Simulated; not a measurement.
# ZrO2: a ladder of calculations

Cell of run 1: a COD entry, atoms as given.

Space group P2_1/c (No. 14); a = 5.1505, b = 5.2116, c = 5.3173 Å, β = 99.23°.

```csv
site,Wyckoff,site symmetry,x,y,z
Zr,4e,1,0.2754,0.0395,0.2083
O5,4e,1,0.0700,0.3317,0.3447
O9,4e,1,0.4496,0.7569,0.4792
```

One atom of each set is listed.

Relaxed positions (PBE, cell held):

Zr (0.2766, 0.0423, 0.2097)
O5 (0.0705, 0.3363, 0.3412)
O9 (0.4483, 0.7577, 0.4791)

All runs are DFT with the program (plane waves and PAW, scalar-relativistic unless spin–orbit coupling is named, Γ-centred meshes, Fermi–Dirac smearing where given) in this cell.

Run 1: PBE, gradients read without the response of the cores, atoms as given; 420 eV, 5×5×5 k-points, smearing 0.02 eV.
Run 2: PBE, gradients read without the response of the cores, atoms relaxed; 420 eV, 5×5×5 k-points, smearing 0.02 eV.
Run 3: r2SCAN, gradients read without the response of the cores, at the relaxed atoms; 500 eV, 5×5×5 k-points, smearing 0.02 eV.

```tsv
run	Zr V_zz (η)	O5 V_zz (η)	O9 V_zz (η)
1	5.23 (0.22)	1.18 (0.48)	1.06 (0.65)
2	?	?	?
3	5.50 (0.10)	1.08 (0.85)	1.16 (0.82)
```

V_zz in 10²¹ V/m².

Q: Estimate the row of run 2.

A: Zr: 5.48 (0.11); O5: 1.11 (0.79); O9: 1.12 (0.79). It lies nearest to run 3, from whose tensors on these sites it differs by 0.09 at most (largest principal value of the difference, on O9). Taken one at a time, the positions of the atoms (as given or relaxed) move the tensors on these sites by up to 0.51 (largest principal value of the change, on Zr), the functional (r2SCAN with its higher cutoff) by 0.09 (O9).

Without spin–orbit coupling (the program notes it for Zr) the gradients can shift by some per cent, and by up to a factor of two, as the program warns.

Timing: 3 timed runs behind this (inputs of 12 atoms) needed 12 to 43 s of wall time each, on one thread of AMD EPYC 9R14 (Zen 4). Launch command: `dft run input.yaml --threads 1 --pin off --max-ram 3072MiB --backend cpu --events-out ev --progress --plain --runs-dir out`. The hosts were shared, and the program was a development build.
